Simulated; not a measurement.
# FeNi: how well frozen cores do

The same cell of FeNi is computed with full-potential LAPW, PAW with frozen cores and all-electron PAW on datasets made for the crystal, to set the results side by side.

Program: an electronic-structure code. Level of theory: DFT PBE, scalar-relativistic. These are calculated values, not measurements.

## 1. The starting structure

The structure is tetragonal, space group P4/mmm (No. 123). Conventional cell: a = 2.533 Å, b = 2.533 Å, c = 3.582 Å, α = 90.00°, β = 90.00°, γ = 90.00°. Fe (site symmetry 4/mmm) has 8 Ni at 2.53 Å and 4 Fe at 2.53 Å as nearest neighbours. Around Ni (site symmetry 4/mmm) lie 8 Fe at 2.53 Å and 4 Ni at 2.53 Å.

Coordinates:

```cif
data_structure
_symmetry_space_group_name_H-M 'P4/mmm'
_symmetry_Int_Tables_number 123
_cell_length_a 2.5330
_cell_length_b 2.5330
_cell_length_c 3.5820
_cell_angle_alpha 90.000
_cell_angle_beta 90.000
_cell_angle_gamma 90.000
_cell_volume 22.98
loop_
_atom_site_label
_atom_site_type_symbol
_atom_site_symmetry_multiplicity
_atom_site_Wyckoff_symbol
_atom_site_fract_x
_atom_site_fract_y
_atom_site_fract_z
_atom_site_occupancy
Fe1 Fe 1 a 0.00000 0.00000 0.00000 1
Ni1 Ni 1 d 0.50000 0.50000 0.50000 1
```

The file gives the conventional cell by its symmetry; the runs use the cell typed in the input.

The structure is an experimental refinement, used without relaxation.

Atoms are numbered in the order of the input: Fe1, Ni2.

## 2. Full-potential LAPW

input.yaml reads:

```yaml
crystal:
  lattice:
    - [2.533, 0.0, 0.0]
    - [0.0, 2.533, 0.0]
    - [0.0, 0.0, 3.582]
  atoms:
    - { symbol: Fe, position: [0.0, 0.0, 0.0], spin: 3.0 }
    - { symbol: Ni, position: [0.5, 0.5, 0.5], spin: 1.5 }
magnetization:
  spin_polarized: true
kpoints:
  mp_grid: { grid: [16, 16, 11] }
  band_path:
    path:
      - [0.0, 0.0, 0.0]
      - [0.0, 0.5, 0.0]
      - [0.5, 0.5, 0.0]
      - [0.0, 0.0, 0.0]
      - [0.0, 0.0, 0.5]
      - [0.0, 0.5, 0.5]
      - [0.5, 0.5, 0.5]
      - [0.0, 0.0, 0.5]
      - [0.0, 0.5, 0.0]
    npoints: 8
scf:
  occupations: { method: fermi_dirac, width: 0.05 }
hamiltonian:
  xc: pbe
  pseudopotentials: { kind: all_electron, lapw: { basis_error: 0.001 } }
output:
  forces: true
  stress: true
  eigenvalues: true
  populations: true
  dos: { projected: true, de: 0.2, e_range: [-14, 8] }
```

## 3. PAW with frozen cores

Edit input.yaml of step 2 so:

```diff
@@ -28,3 +28,3 @@
   xc: pbe
-  pseudopotentials: { kind: all_electron, lapw: { basis_error: 0.001 } }
+  pseudopotentials: { kind: paw }
 output:
@@ -33,3 +33,5 @@
   eigenvalues: true
+  efg: { contact_densities: true }
   populations: true
+  bader: true
   dos: { projected: true, de: 0.2, e_range: [-14, 8] }
```

## 4. All-electron PAW on datasets made for the crystal

Edit input.yaml of step 3 so:

```diff
@@ -28,3 +28,3 @@
   xc: pbe
-  pseudopotentials: { kind: paw }
+  pseudopotentials: { kind: all_electron, datasets: crystal }
 output:
@@ -34,4 +34 @@
   efg: { contact_densities: true }
-  populations: true
-  bader: true
-  dos: { projected: true, de: 0.2, e_range: [-14, 8] }
```

(Steps that only read results are left out.)

**Question.** What will these runs give? Wanted: pressure; gap; spin moments; Bader charges.

As calculated:

```
           quantity                                              value
           pressure  LAPW -2.75, PAW -2.70, crystal datasets -2.75 GPa
         gap (LAPW)                                               none
spin moments (LAPW)                              Fe1 2.71, Ni2 0.66 μB
Bader charges (PAW)                             Fe1 +0.25, Ni2 -0.25 e
```

**Reading.** The pressure of -2.7 GPa pushes the cell to shrink, with the atoms held in place. There is no gap at this level; the crystal is a metal here. Within 0.3 eV of the Fermi level the largest projected share is Fe 3d (57 %). The projection holds only the free atom's occupied shells (Fe 4s, Fe 3d, Ni 4s, Ni 3d in this range). The field gradient at Fe1, the largest by crystal datasets, is 2.70 by PAW and 2.82 by crystal datasets (10²¹ V/m²), within 5 %. PAW lies +0.04 GPa from LAPW in pressure. Site moments are counted in spheres whose radii differ between the methods. LAPW took about 3 times as long as PAW (2.2 min against 41 s, on a shared host and with the outputs that each input asks for). The magnetic state is the one reached from the start moments in this cell; it needn't be the ground state.

**Sources of the measured values.**

Tetrataenite is a ferromagnetic metal in which iron and nickel layers alternate along the tetragonal c axis (L1₀ order, P4/mmm), so each iron nucleus sits in a non-cubic environment and feels both a magnetic field and an electric field gradient. Conversion X-ray Mössbauer spectroscopy at room temperature, on a slab of the meteorite NWA 6259 with a composition near Fe₅₅Ni₄₅, gives the L1₀ component an average ⁵⁷Fe hyperfine field of 28.89 T in magnitude and a quadrupole splitting of 0.426 mm/s [1]. This splitting is about twice the roughly 0.2 mm/s usually quoted for tetrataenite; a different definition of the splitting could account for the factor, so the convention must be checked before comparison. The fitted isomer shift, 0.178 mm/s [1], has no stated reference material, is unusually large for a metallic Fe–Ni alloy and is a doubtful test of calculated electron densities. Thermal spin disorder lowers the field below its zero-kelvin value, and any excess iron within the ordered phase must occupy nickel sites, unlike in the ideal equiatomic crystal.

Low-field thermomagnetic measurement of the same meteorite puts the loss of ferromagnetism at 830 K on first heating [2]. Chemical order is stable only below roughly 600 K, and the sample disorders during heating [2]; the figure is therefore a kinetic one, not the equilibrium Curie temperature of a perfectly ordered crystal.

Sources

[1] "Accelerating Nature: Induced Atomic Order in Equiatomic FeNi" (2023, doi:10.1002/advs.202302696)
[2] "Discovery and implications of hidden atomic-scale structure in a metallic meteorite" (2021, arXiv:2107.07909)
